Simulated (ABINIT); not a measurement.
# InTe (Fm-3m) in ABINIT: notebook, part 2 of 2

ABINIT 10.8.3 (patched build).

## Step 4: Band structure, BP86

File run.abi:

```
# Datasets: ground state, then fixed potential
ndtset 2

# Pseudopotentials
pp_dirpath "./"
pseudos "Te.GGA_PBE-JTH.xml, In.GGA_PBE-JTH.xml"

# Structure
acell 3*1.0 Angstrom
rprim
     0.0000000000     3.0800000000     3.0800000000
     3.0800000000     0.0000000000     3.0800000000
     3.0800000000     3.0800000000     0.0000000000
ntypat 2
znucl 52 49
natom 2
typat 1 2
xred
     0.5000000000     0.5000000000     0.5000000000
     0.0000000000     0.0000000000     0.0000000000

# Plane-wave basis
ecut 17.0
pawecutdg 34.0

# Exchange and correlation
ixc -106132

# Bands and occupations
occopt 3
tsmear 0.00183747

# SCF cycle
nstep 100

# Output
iomode 3
prtwf 0
prteig 0
prtebands 0
enunit 1
prtden1 1

# Dataset 1
kptopt1 1
ngkpt1 8 8 8
nshiftk1 1
shiftk1 0.0 0.0 0.0
nband1 14
tolvrs1 1.0e-9

# Dataset 2: bands along G-X-W-K-G-L-U-W-L-K
iscf2 -2
getden2 1
nband2 18
nbdbuf2 2
tolwfr2 1.0e-12
kptopt2 -9
ndivsm2 6
prteig2 1
prtvol2 -3
kptbounds2
     0.0000000000     0.0000000000     0.0000000000
     0.5000000000     0.0000000000     0.5000000000
     0.5000000000     0.2500000000     0.7500000000
     0.3750000000     0.3750000000     0.7500000000
     0.0000000000     0.0000000000     0.0000000000
     0.5000000000     0.5000000000     0.5000000000
     0.6250000000     0.2500000000     0.6250000000
     0.5000000000     0.2500000000     0.7500000000
     0.5000000000     0.5000000000     0.5000000000
     0.3750000000     0.3750000000     0.7500000000
```

Potentials or basis: JTH PAW PBE v2.0.

Run with:

```bash
> abinit run.abi > log 2>&1
```

run.abo:

```text
.Version 10.8.3 of ABINIT
 DATASET    1 : space group Fm -3 m (#225); Bravais cF (face-center cubic)
================================================================================
 Values of the parameters that define the memory need for DATASET  1.
     intxc =       0    ionmov =       0      iscf =      17    lmnmax =      18
     lnmax =       6     mgfft =      32  mpssoang =       3    mqgrid =    3001
     natom =       2  nloc_mem =       2    nspden =       1   nspinor =       1
    nsppol =       1      nsym =      48    n1xccc =       1    ntypat =       2
    occopt =       3   xclevel =       2
       mpw =        1334          nfft =       32768          nkpt =          29
 PAW method is used; the additional fine FFT grid is defined by:
   mgfftf=        45    nfftf =     91125
================================================================================
================================================================================

 DATASET    2 : space group Fm -3 m (#225); Bravais cF (face-center cubic)
================================================================================
 Values of the parameters that define the memory need for DATASET  2.
     intxc =       0    ionmov =       0      iscf =      -2    lmnmax =      18
     lnmax =       6     mgfft =      32  mpssoang =       3    mqgrid =    3001
     natom =       2  nloc_mem =       2    nspden =       1   nspinor =       1
    nsppol =       1      nsym =      48    n1xccc =       1    ntypat =       2
    occopt =       3   xclevel =       2
       mpw =        1351          nfft =       32768          nkpt =         103
 PAW method is used; the additional fine FFT grid is defined by:
   mgfftf=        45    nfftf =     91125
================================================================================
================================================================================

--------------------------------------------------------------------------------
------------- Echo of variables that govern the present computation ------------
--------------------------------------------------------------------------------
 -outvars: echo values of preprocessed input variables --------
            acell      1.8897261259E+00  1.8897261259E+00  1.8897261259E+00 Bohr
              amu      1.27600000E+02  1.14820000E+02
             ecut      1.70000000E+01 Hartree
           enunit           1
           getden1          0
           getden2          1
             iscf1         17
             iscf2         -2
              ixc     -106132
           jdtset        1    2
           kptopt1          1
           kptopt2         -9
         kptrlatt        8    0    0      0    8    0      0    0    8
          kptrlen1     6.58498164E+01
          kptrlen2     3.00000000E+01
            natom           2
            nband1         14
            nband2         18
           nbdbuf1          0
           nbdbuf2          2
           ndtset           2
           ndivsm1          0
           ndivsm2          6
            ngfft          32      32      32
          ngfftdg          45      45      45
             nkpt1         29
             nkpt2        103
            nstep         100
             nsym          48
           ntypat           2
           occopt           3
        pawecutdg      3.40000000E+01 Hartree
         pawxcdev           0
        prtebands           0
           prteig1          0
           prteig2          1
           prtvol1          0
           prtvol2         -3
            prtwf           0
[... 962 lines left out ...]
 -5.9492E-01 -5.9019E-01 -5.8919E-01 -5.8812E-01 -5.8782E-01 -4.5241E-01
 -2.6732E-01 -2.1906E-01 -1.4545E-01 -9.5173E-02  1.0323E-01  1.1573E-01
  1.7053E-01  1.9610E-01  2.9681E-01  3.1665E-01  4.1131E-01  4.6562E-01
 Non-SCF case, kpt  103 (  0.37500  0.37500  0.75000), residuals and eigenvalues=
  5.36E-13  4.09E-13  9.23E-13  5.38E-13  3.63E-13  3.83E-13  5.96E-13  3.83E-13
  9.79E-13  4.82E-13  1.87E-13  5.65E-13  4.06E-13  2.89E-13  9.83E-13  6.79E-13
  6.82E-09  1.90E-06
 -5.9528E-01 -5.9007E-01 -5.8929E-01 -5.8803E-01 -5.8777E-01 -4.5108E-01
 -2.6111E-01 -2.2504E-01 -1.4957E-01 -1.0271E-01  1.0227E-01  1.2679E-01
  1.6961E-01  2.0268E-01  3.0479E-01  3.2810E-01  4.1738E-01  4.5606E-01

--- !ResultsGS
iteration_state: {dtset: 2, }
comment   : Summary of ground state results
lattice_vectors:
- [  0.0000000,   5.8203565,   5.8203565, ]
- [  5.8203565,   0.0000000,   5.8203565, ]
- [  5.8203565,   5.8203565,   0.0000000, ]
lattice_lengths: [   8.23123,    8.23123,    8.23123, ]
lattice_angles: [ 60.000,  60.000,  60.000, ] # degrees, (23, 13, 12)
lattice_volume:   3.9434719E+02
convergence: {deltae:  0.000E+00, res2:  0.000E+00, residm:  9.985E-13, diffor:  0.000E+00, }
etotal    :  -6.64544945E+01
entropy   :   0.00000000E+00
fermie    :  -4.65116861E-02
cartesian_stress_tensor: null
pressure_GPa: null
xred      :
- [  5.0000E-01,   5.0000E-01,   5.0000E-01, Te]
- [  0.0000E+00,   0.0000E+00,   0.0000E+00, In]
cartesian_forces: null
force_length_stats: {min: null, max: null, mean: null, }
...

 Integrated electronic density in atomic spheres:
 ------------------------------------------------
 Atom  Sphere_radius  Integrated_density
    1        2.31107          3.12640084
    2        2.50645         11.11599250

================================================================================

 ----iterations are completed or convergence reached----

 Mean square residual over all n,k,spin=   59.083E-14; max=  99.850E-14
 reduced coordinates (array xred) for    2 atoms
       0.500000000000      0.500000000000      0.500000000000
       0.000000000000      0.000000000000      0.000000000000

 cartesian coordinates (angstrom) at end:
    1      3.08000000000000     3.08000000000000     3.08000000000000
    2      0.00000000000000     0.00000000000000     0.00000000000000
 length scales=  1.889726125908  1.889726125908  1.889726125908 bohr
              =  1.000000000000  1.000000000000  1.000000000000 angstroms
 Eigenvalues (   eV  ) for nkpt= 103  k points:
 kpt#   1, nband= 18, wtk=  1.00000, kpt=  0.0000  0.0000  0.0000 (reduced coord)
 -16.05731  -16.05731  -16.03274  -16.03274  -16.03274  -13.97968   -3.64129   -2.97444
  -2.97444   -2.97444    4.10529    4.10529    4.10529    4.39484    4.39484    4.39484
   6.31611    7.02061
 kpt#   2, nband= 18, wtk=  1.00000, kpt=  0.0294  0.0000  0.0294 (reduced coord)
 -16.05768  -16.05704  -16.03262  -16.03180  -16.03180  -13.97006   -3.86003   -2.99217
  -2.99217   -2.73002    3.87192    4.02085    4.02085    4.31221    4.53572    4.53572
   6.42563    7.04761
 kpt#   3, nband= 18, wtk=  1.00000, kpt=  0.0588  0.0000  0.0588 (reduced coord)
 -16.05944  -16.05635  -16.03266  -16.03037  -16.03037  -13.94115   -4.22454   -3.04417
  -3.04417   -2.29157    3.32550    3.91304    3.91304    4.10605    4.81155    4.81155
   6.71240    7.07203
 kpt#   4, nband= 18, wtk=  1.00000, kpt=  0.0882  0.0000  0.0882 (reduced coord)
 -16.06363  -16.05538  -16.03330  -16.02871  -16.02871  -13.89272   -4.58868   -3.12701
  -3.12701   -1.81682    2.67123    3.84289    3.84704    3.84704    5.15311    5.15311
   7.10980    7.12195
 kpt#   5, nband= 18, wtk=  1.00000, kpt=  0.1176  0.0000  0.1176 (reduced coord)
[... 381 lines left out ...]
  -3.67194   -2.10272    2.39261    2.45107    4.64121    5.20964    7.88113    7.90518
  11.09594   12.33747
 kpt# 101, nband= 18, wtk=  1.00000, kpt=  0.4000  0.4000  0.7000 (reduced coord)
 -16.17628  -16.06349  -16.03020  -16.00640  -15.99691  -12.36857   -7.47029   -5.68196
  -3.82441   -2.35953    2.67894    2.81215    4.69541    5.19761    7.94983    8.22091
  11.15635   12.62925
 kpt# 102, nband= 18, wtk=  1.00000, kpt=  0.3875  0.3875  0.7250 (reduced coord)
 -16.18864  -16.05990  -16.03272  -16.00367  -15.99540  -12.31061   -7.27424   -5.96105
  -3.95792   -2.58978    2.80909    3.14919    4.64037    5.33620    8.07673    8.61660
  11.19232   12.67017
 kpt# 103, nband= 18, wtk=  1.00000, kpt=  0.3750  0.3750  0.7500 (reduced coord)
 -16.19826  -16.05659  -16.03540  -16.00113  -15.99405  -12.27460   -7.10516   -6.12354
  -4.06989   -2.79497    2.78302    3.45018    4.61546    5.51511    8.29383    8.92805
  11.35760   12.41000

== END DATASET(S) ==============================================================
================================================================================

 -outvars: echo values of variables after computation  --------
            acell      1.8897261259E+00  1.8897261259E+00  1.8897261259E+00 Bohr
           etotal1    -6.6454494501E+01
            fcart1    -0.0000000000E+00 -0.0000000000E+00 -0.0000000000E+00
                      -0.0000000000E+00 -0.0000000000E+00 -0.0000000000E+00
            rprim      0.0000000000E+00  3.0800000000E+00  3.0800000000E+00
                       3.0800000000E+00  0.0000000000E+00  3.0800000000E+00
                       3.0800000000E+00  3.0800000000E+00  0.0000000000E+00
           strten1    -9.6758098603E-05 -9.6758098603E-05 -9.6758098603E-05
                       0.0000000000E+00  0.0000000000E+00  0.0000000000E+00
           xangst      3.0800000000E+00  3.0800000000E+00  3.0800000000E+00
                       0.0000000000E+00  0.0000000000E+00  0.0000000000E+00
             xred      5.0000000000E-01  5.0000000000E-01  5.0000000000E-01
                       0.0000000000E+00  0.0000000000E+00  0.0000000000E+00
 Calculation completed.
```

What came out:

- Free energy: -1808.3189 eV
- Band gap on the k mesh: none (metal or under the smearing width)
- Valence electrons inside the program's atomic spheres: Te 3.13; In 11.12

Levels at the corners of the path, in eV from the Fermi level:
| point | band 7 | band 8 | band 9 | band 10 | band 11 | band 12 | band 13 | band 14 |
| --- | --- | --- | --- | --- | --- | --- | --- | --- |
| Γ | -2.38 | -1.71 | -1.71 | -1.71 | 5.37 | 5.37 | 5.37 | 5.66 |
| X | -5.29 | -4.18 | -3.33 | -3.33 | 2.84 | 6.90 | 6.90 | 8.02 |
| W | -5.62 | -4.48 | -4.48 | 0.22 | 2.54 | 5.39 | 5.39 | 8.19 |
| K | -5.84 | -4.86 | -2.80 | -1.53 | 4.05 | 4.72 | 5.88 | 6.78 |
| Γ | -2.38 | -1.71 | -1.71 | -1.71 | 5.37 | 5.37 | 5.37 | 5.66 |
| L | -7.07 | -1.44 | -1.44 | 1.10 | 1.89 | 1.89 | 2.05 | 8.91 |
| U | -5.84 | -4.86 | -2.80 | -1.53 | 4.05 | 4.72 | 5.88 | 6.78 |
| W | -5.62 | -4.48 | -4.48 | 0.22 | 2.54 | 5.39 | 5.39 | 8.19 |
| L | -7.07 | -1.44 | -1.44 | 1.10 | 1.89 | 1.89 | 2.05 | 8.91 |
| K | -5.84 | -4.86 | -2.80 | -1.53 | 4.05 | 4.72 | 5.88 | 6.78 |

Caveat: the cutoff is too short for stress, so the log's stress isn't used; the PAW data sets were made with another functional, which shifts forces and pressure a little; spin-orbit coupling is left out, which moves the levels of the heavy elements.

## Step 5: Summary

```tsv
task	level	gap on the mesh (eV)
band structure	HCTH407	none
equation of state	BLYP+D3(BJ)	-
band structure	BP86	none
```

Alike in all rows: potentials or basis JTH PAW PBE v2.0; no spin polarisation; cell as given; k mesh 8 × 8 × 8; cutoff (eV) 463; smearing fermi-dirac 0.05 eV.

Caveats: the PAW data sets were made with another functional, which shifts forces and pressure a little; spin-orbit coupling is left out, which moves the levels of the heavy elements (some runs); pressures at fixed basis lie under the slope of the energies (some runs).

Total energies depend on the potentials used, so only differences within one code and one set of settings carry meaning.
